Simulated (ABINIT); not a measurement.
Crystal: SiTe2.

```
Te Si
1.0
     3.80047    0.00000    0.00000
    -1.90024    3.29130    0.00000
     0.00000    0.00000    7.07909
Te Si
2 1
Direct
  0.66667 0.33333 0.22659
  0.33333 0.66667 0.77341
  0.00000 0.00000 0.00000
```

The cell comes from a database or a generator and needn't be the stable form of this composition.

```yaml
Program: ABINIT 10.8.3 (patched build)
Task: relaxation of cell and atoms
Functional: LDA
Potentials_or_basis: JTH PAW LDA v2.0
Cutoff: 408 eV
k_mesh: 8 × 8 × 4
Occupations: fermi-dirac, width 0.05 eV
Spin: no spin polarisation
```

At the start: pressure -2.4 GPa; volume 29.52 Å³/atom.

Q: Where does the relaxation end?

A: Over 23 steps the energy falls by 23.2 meV/atom and the volume is 26.00 Å³/atom (-11.9 %); space group P-3m1 (No. 164, to 0.05 Å).

Step by step:
```
step  energy change (eV)  largest force (eV/Å)  pressure (GPa)  volume (Å³)
   1              0.0000                0.0296           -2.40        88.55
   2             -0.0105                0.0676           -2.03        87.90
   3             -0.0259                0.3076           -0.53        81.96
   4             -0.0472                0.1172            0.52        82.48
   5             -0.0497                0.0252           -0.18        83.18
   6             -0.0508                0.0159           -0.25        83.11
   7             -0.0229                0.1471           -0.06        74.27
   8             -0.0603                0.0138           -0.92        81.74
   9             -0.0629                0.0251           -0.15        80.88
  10             -0.0660                0.0607           -0.03        79.97
  11             -0.0620                0.1682           -0.05        76.35
  12             -0.0674                0.0498           -0.04        79.45
  13             -0.0681                0.0448           -0.03        79.14
  14             -0.0684                0.0820            0.03        77.30
  15             -0.0688                0.0442            0.00        78.76
  16             -0.0691                0.0357           -0.01        78.62
  17             -0.0691                0.0247            0.18        77.34
  18             -0.0694                0.0130           -0.08        78.45
  19             -0.0695                0.0144           -0.03        78.31
  20             -0.0692                0.0574           -0.20        77.87
  21             -0.0696                0.0167            0.02        78.13
  22             -0.0696                0.0136            0.02        78.09
  23             -0.0696                0.0018           -0.01        78.00
```

Final structure:
```
Te Si
1.0
     3.71972    0.00000    0.00000
    -1.85986    3.22137    0.00000
     0.00000    0.00000    6.50933
Te Si
2 1
Direct
  0.66667 0.33333 0.25053
  0.33333 0.66667 0.74947
  0.00000 0.00000 0.00000
```

The LDA cell relaxation behind this (3 atoms in its input) needed 11 min of wall time on one thread of Intel Xeon Platinum 8259CL (Skylake/Cascade Lake). The command was `abinit run.abi > log 2>&1`. The host was shared with other jobs, which can slow a run.
